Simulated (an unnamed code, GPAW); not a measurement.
# Li2Se: the functional in 2 programs

```xyz
3
Lattice="0.0000 3.0025 3.0025 3.0025 0.0000 3.0025 3.0025 3.0025 0.0000" Properties=species:S:1:pos:R:3 pbc="T T T"
Se    0.0000    0.0000    0.0000
Li    4.5038    4.5038    4.5038
Li    1.5012    1.5012    1.5012
```

Kept alike: task band structure; k mesh 8 × 8 × 8; occupations fermi-dirac, width 0.05 eV; no spin polarisation. The mesh is that of the run's cell of 3 atoms. No spin-orbit coupling.

- A: GPAW; the program's PAW data sets (release 1.2.1) made for this functional (LDA); GPAW PAW data sets (gpaw-data 1.2.1) (PBE); PAW data sets generated for this functional (PBEsol), cutoff 800 eV
- B: unnamed code, all-electron LAPW, scalar-relativistic

| functional | A: pressure (GPa) | B: pressure (GPa) |
| --- | --- | --- |
| LDA | -2.12 | -2.57 |
| PBE | 0.37 | 0.03 |
| PBEsol | -0.86 | -1.00 |

Pressure is positive in compression; plane-wave values hold the error of the finite cutoff.

Question: How large is the effect of the functional, and do the programs agree on it?

Answer: From LDA to PBE the pressure moves by +2.49 in A, +2.60 in B (GPa). Row by row the programs differ by 0.14 to 0.45, and over this span the shifts, as printed, agree within about 4 %. Shifts from LDA: PBE +2.49, +2.60; PBEsol +1.26, +1.57; the programs' shifts differ by up to 0.31.

The unnamed code was a development build.
